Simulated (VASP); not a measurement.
# CaF2 (Fluorite) (Fm-3m) in VASP: notebook

Runs on CaF2 (Fluorite). Level: PBE. Tasks: single point.

Everything below comes from runs of VASP 6.6.1. Logs are shortened: lines on timing, memory, paths and dates and some standing lists are left out, and cuts for length are marked.

### 1 The crystal as given

It takes space group Fm-3m (No. 225, cubic). The conventional cell has a = 5.399 Å, b = 5.399 Å, c = 5.399 Å, α = 90.00°, β = 90.00°, γ = 90.00°. F (site symmetry -43m) is surrounded by 4 Ca at 2.34 Å. Ca (site symmetry m-3m) is surrounded by 8 F at 2.34 Å.

### 2 Single point, PBE

The input, INCAR:

```
PREC     = Accurate       # precision mode
ENCUT    = 520            # plane-wave cutoff, eV
EDIFF    = 1E-6           # SCF threshold, eV
ISMEAR   = 0              # smearing method
SIGMA    = 0.01           # smearing width, eV
LREAL    = False          # projectors in reciprocal space
LASPH    = True           # aspherical terms in the spheres
NELM     = 60             # most SCF steps
ALGO     = Normal         # electronic algorithm
ISIF     = 2              # what is computed and relaxed
LWAVE    = False          # write WAVECAR
LCHARG   = False          # write CHGCAR
GGA      = PE             # functional
NBANDS   = 19             # bands
```

The input, KPOINTS:

```
regular mesh
0
Gamma
  8 8 8
```

The input, POSCAR:

```
CaF2
1.0
    0.0000000000      2.6992597227      2.6992597227
    2.6992597227      0.0000000000      2.6992597227
    2.6992597227      2.6992597227      0.0000000000
F Ca
2 1
Direct
    0.2500000000      0.2500000000      0.2500000000
    0.7500000000      0.7500000000      0.7500000000
    0.0000000000      0.0000000000      0.0000000000
```

Potentials or basis: VASP PAW PBE potentials, release 64 (F, Ca_sv).

On the command line:

```bash
> cat potpaw_PBE.64/F/POTCAR potpaw_PBE.64/Ca_sv/POTCAR > POTCAR
> mpirun -np 1 vasp_std > vasp.out
```

OUTCAR:

```text
PREC = Accurate
   ENCUT = 520
   EDIFF = 1E-6
   ISMEAR = 0
   LREAL = False
   LASPH = True
   NELM = 60
   ISIF = 2
   GGA = PE

 ion  position               nearest neighbor table
   1  0.250  0.250  0.250-   3 2.34   3 2.34   3 2.34   3 2.34
   2  0.750  0.750  0.750-   3 2.34   3 2.34   3 2.34   3 2.34
   3  0.000  0.000  0.000-   1 2.34   2 2.34   2 2.34   2 2.34   2 2.34   1 2.34   1 2.34   1 2.34

  LATTYP: Found a face centered cubic cell.
 ALAT       =     5.3985194454

  Lattice vectors:

 A1 = (   0.0000000000,   2.6992597227,   2.6992597227)
 A2 = (   2.6992597227,   0.0000000000,   2.6992597227)
 A3 = (   2.6992597227,   2.6992597227,   0.0000000000)

Analysis of symmetry for initial positions (statically):
=====================================================================
 Subroutine PRICEL returns:
 Original cell was already a primitive cell.

 Routine SETGRP: Setting up the symmetry group for a
 face centered cubic supercell.

 Subroutine GETGRP returns: Found 48 space group operations
 (whereof 48 operations were pure point group operations)
 out of a pool of 48 trial point group operations.

The static configuration has the point symmetry O_h .

Analysis of symmetry for dynamics (positions and initial velocities):
=====================================================================
 Subroutine PRICEL returns:
 Original cell was already a primitive cell.

 Routine SETGRP: Setting up the symmetry group for a
 face centered cubic supercell.

 Subroutine GETGRP returns: Found 48 space group operations
 (whereof 48 operations were pure point group operations)
 out of a pool of 48 trial point group operations.

The dynamic configuration has the point symmetry O_h .

 Subroutine INISYM returns: Found 48 space group operations
 (whereof 48 operations are pure point group operations),
 and found     1 'primitive' translations

----------------------------------------------------------------------------------------

                                     Primitive cell

  volume of cell :      39.3336

  direct lattice vectors                    reciprocal lattice vectors
     0.000000000  2.699259723  2.699259723    -0.185235973  0.185235973  0.185235973
     2.699259723  0.000000000  2.699259723     0.185235973 -0.185235973  0.185235973
     2.699259723  2.699259723  0.000000000     0.185235973  0.185235973 -0.185235973

  length of vectors
     3.817329708  3.817329708  3.817329708     0.320838116  0.320838116  0.320838116

  position of ions in fractional coordinates (direct lattice)
     0.250000000  0.250000000  0.250000000
     0.750000000  0.750000000  0.750000000
     0.000000000  0.000000000  0.000000000

  ion indices of the primitive-cell ions
   primitive index   ion index
                 1           1
                 2           2
                 3           3

----------------------------------------------------------------------------------------

 KPOINTS: regular mesh

Automatic generation of k-mesh.
 Grid dimensions read from file:
 generate k-points for:    8    8    8

 Generating k-lattice:

  Cartesian coordinates                     Fractional coordinates (reciprocal lattice)
    -0.023154497  0.023154497  0.023154497     0.125000000  0.000000000  0.000000000
     0.023154497 -0.023154497  0.023154497     0.000000000  0.125000000  0.000000000
     0.023154497  0.023154497 -0.023154497     0.000000000  0.000000000  0.125000000

  Length of vectors
     0.040104764  0.040104764  0.040104764

  Shift w.r.t. Gamma in fractional coordinates (k-lattice)
     0.000000000  0.000000000  0.000000000

 Subroutine IBZKPT returns following result:
 ===========================================

 Found     29 irreducible k-points:

 Following reciprocal coordinates:
            Coordinates               Weight
  0.000000  0.000000  0.000000      1.000000
  0.125000  0.000000  0.000000      8.000000
  0.250000  0.000000  0.000000      8.000000
  0.375000  0.000000  0.000000      8.000000
  0.500000  0.000000  0.000000      4.000000
  0.125000  0.125000  0.000000      6.000000
[... 16 lines left out ...]
  0.500000  0.250000  0.125000     48.000000
 -0.375000  0.250000  0.125000     24.000000
 [... further k-points ...]
   k-points           NKPTS =     29   k-points in BZ     NKDIM =     29   number of bands    NBANDS=     19
   number of dos      NEDOS =    301   number of ions     NIONS =      3
   total plane-waves  NPLWV =  21952
   dimension x,y,z NGX =    28 NGY =   28 NGZ =   28
   dimension x,y,z NGXF=    56 NGYF=   56 NGZF=   56
   ions per type =               2   1
   NGX,Y,Z   is equivalent  to a cutoff of  12.19, 12.19, 12.19 a.u.
   NGXF,Y,Z  is equivalent  to a cutoff of  24.39, 24.39, 24.39 a.u.
 SYSTEM =  unknown system
   PREC   = accura    normal or accurate (medium, high low for compatibility)
   ISTART =      0    job   : 0-new  1-cont  2-samecut
   ICHARG =      2    charge: 1-file 2-atom 10-const
   ISPIN  =      1    spin polarized calculation?
   LNONCOLLINEAR =      F non collinear calculations
   LSORBIT =      F    spin-orbit coupling
   LASPH  =      T    aspherical Exc in radial PAW
   ENCUT  =  520.0 eV  38.22 Ry    6.18 a.u.   7.10  7.10  7.10*2*pi/ulx,y,z
   NELM   =     60;   NELMIN=  2; NELMDL= -5     # of ELM steps
   EDIFF  = 0.1E-05   stopping-criterion for ELM
   LREAL  =      F    real-space projection
   EDIFFG = 0.1E-04   stopping-criterion for IOM
   NSW    =      0    number of steps for IOM
   IBRION =     -1    ionic relax: 0-MD 1-quasi-New 2-CG
   NFREE  =      0    steps in history (QN), initial steepest desc. (CG)
   ISIF   =      2    stress and relaxation
   ISYM   =      2    0-nonsym 1-usesym 2-fastsym
   POTIM  = 0.5000    time-step for ionic-motion
   TEBEG  =    0.0;   TEEND  =   0.0 temperature during run
   PSTRESS=    0.0 pullay stress
   NELECT =      24.0000    total number of electrons
   NUPDOWN=      -1.0000    fix difference up-down
   EMIN   =  10.00;   EMAX   =-10.00  energy-range for DOS
   EFERMI =   0.00;   METHOD = LEGACY
   ISMEAR =     0;   SIGMA  =   0.01  broadening in eV -4-tet -1-fermi 0-gaus
   EFERMI_NEDOS =   21; number of points for ismear=-14 and -15
   IALGO  =     38    algorithm
   IMIX   =      4    mixing-type and parameters
     AMIX     =   0.40;   BMIX     =  1.00
     AMIX_MAG =   1.60;   BMIX_MAG =  1.00
  volume/ion in A,a.u.               =      13.11        88.48
  Fermi-wavevector in a.u.,A,eV,Ry     =   1.388536  2.623953 26.232482  1.928033
  Thomas-Fermi vector in A             =   2.512653
   LORBIT       =      0    0 simple, 1 ext, 2 COOP (PROOUT), +10 PAW based schemes
   GGA     = PE    functional components
   LHFCALC =     F    Hartree Fock is set to
   AEXX    =    0.0000 exact exchange contribution
   IVDW    =     0    specifies the selected vdW correction
   LEPSILON=     F    determine dielectric tensor
   LRPA    =     F    only Hartree local field effects (RPA)
 non-spin polarized calculation
 Gauss-broadening in eV      SIGMA  =   0.01
  energy-cutoff  :      520.00
  volume of cell :       39.33
 maximum number of plane-waves:      1068
   NGX = 15   NGY = 15   NGZ = 15

 number of electron      23.9999976 magnetization

 Free energy of the ion-electron system (eV)
  ---------------------------------------------------
  ext. energy  EPLUGINS =         0.00000000
  ---------------------------------------------------
  free energy    TOTEN  =       -17.28978659 eV

  energy without entropy =      -17.28978659  energy(sigma->0) =      -17.28978659

 E-fermi :  -0.6906     XC(G=0):  -9.8071

 val. band max:       -0.7763818599   @ k =   0.5000   0.5000   0.0000
 cond. band min:       6.7120254345   @ k =   0.0000   0.0000   0.0000
 fundamental gap:      7.4884072944
 Fermi energy:        -0.6906208406

 k-point     1 :       0.0000    0.0000    0.0000
  band No.  band energies     occupation
      1     -36.6358      2.00000
      2     -20.7990      2.00000
      3     -19.9734      2.00000
      4     -17.5743      2.00000
      5     -17.5743      2.00000
      6     -17.5743      2.00000
[... 11 lines left out ...]
     18      10.7289      0.00000
     19      16.4656      0.00000

 k-point     2 :       0.1250    0.0000    0.0000
  band No.  band energies     occupation
      1     -36.6299      2.00000
      2     -20.8415      2.00000
      3     -20.0155      2.00000
      4     -17.5814      2.00000
      5     -17.5814      2.00000
      6     -17.5017      2.00000
[... 11 lines left out ...]
     18      10.6850      0.00000
     19      15.7558      0.00000

 k-point     3 :       0.2500    0.0000    0.0000
  band No.  band energies     occupation
      1     -36.6155      2.00000
      2     -20.9141      2.00000
      3     -20.1545      2.00000
      4     -17.5987      2.00000
      5     -17.5987      2.00000
      6     -17.3182      2.00000
[... 11 lines left out ...]
     18      10.5791      0.00000
     19      14.4873      0.00000

 k-point     4 :       0.3750    0.0000    0.0000
  band No.  band energies     occupation
      1     -36.6011      2.00000
      2     -20.9415      2.00000
      3     -20.3387      2.00000
      4     -17.6158      2.00000
      5     -17.6158      2.00000
      6     -17.1272      2.00000
[... 11 lines left out ...]
     18      10.4744      0.00000
     19      13.5708      0.00000

 k-point     5 :       0.5000    0.0000    0.0000
  band No.  band energies     occupation
      1     -36.5951      2.00000
      2     -20.9346      2.00000
      3     -20.4333      2.00000
      4     -17.6228      2.00000
      5     -17.6228      2.00000
      6     -17.0470      2.00000
[... 11 lines left out ...]
     18      10.4316      0.00000
     19      13.3523      0.00000

 k-point     6 :       0.1250    0.1250    0.0000
  band No.  band energies     occupation
      1     -36.6279      2.00000
      2     -20.8595      2.00000
      3     -20.0230      2.00000
      4     -17.5922      2.00000
      5     -17.5922      2.00000
      6     -17.4640      2.00000
[... 11 lines left out ...]
     18      10.6557      0.00000
     19      16.1295      0.00000

 k-point     7 :       0.2500    0.1250    0.0000
  band No.  band energies     occupation
      1     -36.6164      2.00000
      2     -20.9252      2.00000
      3     -20.1229      2.00000
      4     -17.6119      2.00000
      5     -17.5882      2.00000
      6     -17.3323      2.00000
[... 11 lines left out ...]
     18      10.6096      0.00000
     19      15.1843      0.00000

 k-point     8 :       0.3750    0.1250    0.0000
  band No.  band energies     occupation
      1     -36.6019      2.00000
      2     -20.9524      2.00000
      3     -20.3140      2.00000
      4     -17.6290      2.00000
      5     -17.5609      2.00000
      6     -17.1802      2.00000
[... 256 lines left out ...]
 k-point    20 :      -0.3750    0.3750    0.0000
  band No.  band energies     occupation
      1     -36.5828      2.00000
      2     -20.9586      2.00000
      3     -20.5758      2.00000
      4     -17.6720      2.00000
      5     -17.4567      2.00000
      6     -17.0373      2.00000
[... 11 lines left out ...]
     18      13.5712      0.00000
     19      14.2513      0.00000

 k-point    21 :       0.5000    0.5000    0.0000
  band No.  band energies     occupation
      1     -36.5816      2.00000
      2     -21.1546      2.00000
      3     -20.3036      2.00000
      4     -17.6956      2.00000
      5     -17.6956      2.00000
      6     -16.8542      2.00000
[... 11 lines left out ...]
     18      12.8787      0.00000
     19      14.3993      0.00000

 k-point    22 :       0.3750    0.2500    0.1250
  band No.  band energies     occupation
      1     -36.6048      2.00000
      2     -20.9651      2.00000
      3     -20.2526      2.00000
      4     -17.6241      2.00000
      5     -17.5568      2.00000
      6     -17.2271      2.00000
[... 11 lines left out ...]
     18      10.7087      0.00000
     19      15.0034      0.00000

 k-point    23 :       0.5000    0.2500    0.1250
  band No.  band energies     occupation
      1     -36.5932      2.00000
      2     -20.9326      2.00000
      3     -20.4704      2.00000
      4     -17.6435      2.00000
      5     -17.4599      2.00000
      6     -17.1606      2.00000
[... 11 lines left out ...]
     18      11.3910      0.00000
     19      14.3503      0.00000

 k-point    24 :      -0.3750    0.2500    0.1250
  band No.  band energies     occupation
      1     -36.5883      2.00000
      2     -20.8621      2.00000
      3     -20.6196      2.00000
      4     -17.6521      2.00000
      5     -17.4098      2.00000
      6     -17.1389      2.00000
[... 11 lines left out ...]
     18      11.9918      0.00000
     19      13.8461      0.00000

 [... further k-points ...]

------------------------ aborting loop because EDIFF is reached ----------------------------------------

  FORCE on cell =-STRESS in cart. coord.  units (eV):
  Direction    XX          YY          ZZ          XY          YZ          ZX
  --------------------------------------------------------------------------------------
  -------------------------------------------------------------------------------------
  Total        1.4547229      1.4547229      1.4547229      0.0000000      0.0000000     -0.0000000
  in kB       59.2552496     59.2552496     59.2552496      0.0000000      0.0000000     -0.0000000
  external PRESSURE =      59.2552496 kB  Pullay stress =       0.0000000 kB

 VOLUME and BASIS-vectors are now :
 -----------------------------------------------------------------------------
  energy-cutoff  :      520.00
  volume of cell :       39.33
      direct lattice vectors                 reciprocal lattice vectors
     0.000000000  2.699259723  2.699259723    -0.185235973  0.185235973  0.185235973
     2.699259723  0.000000000  2.699259723     0.185235973 -0.185235973  0.185235973
     2.699259723  2.699259723  0.000000000     0.185235973  0.185235973 -0.185235973

 POSITION                                       TOTAL-FORCE (eV/Angst)
 -----------------------------------------------------------------------------------
      1.34963      1.34963      1.34963        -0.000000     -0.000000      0.000000
      4.04889      4.04889      4.04889         0.000000      0.000000     -0.000000
      0.00000      0.00000      0.00000         0.000000      0.000000      0.000000
 -----------------------------------------------------------------------------------
    total drift:                                0.000000      0.000000      0.000000

  FREE ENERGIE OF THE ION-ELECTRON SYSTEM (eV)
  ---------------------------------------------------
  free  energy   TOTEN  =       -17.2897865908 eV

  energy  without entropy=      -17.2897865908  energy(sigma->0) =      -17.28978659
```

It took 33 s on 1 thread of AMD EPYC 7R43 (Zen 3), shared host; peak memory 0.12 GiB.

Results:

| Property | Result |
| --- | --- |
| Free energy | -17.2898 eV |
| Pressure | 5.9 GPa |
| Band gap on the k mesh | 7.49 eV, indirect (least direct gap 7.75 eV) |

[end of part 1 of 2]
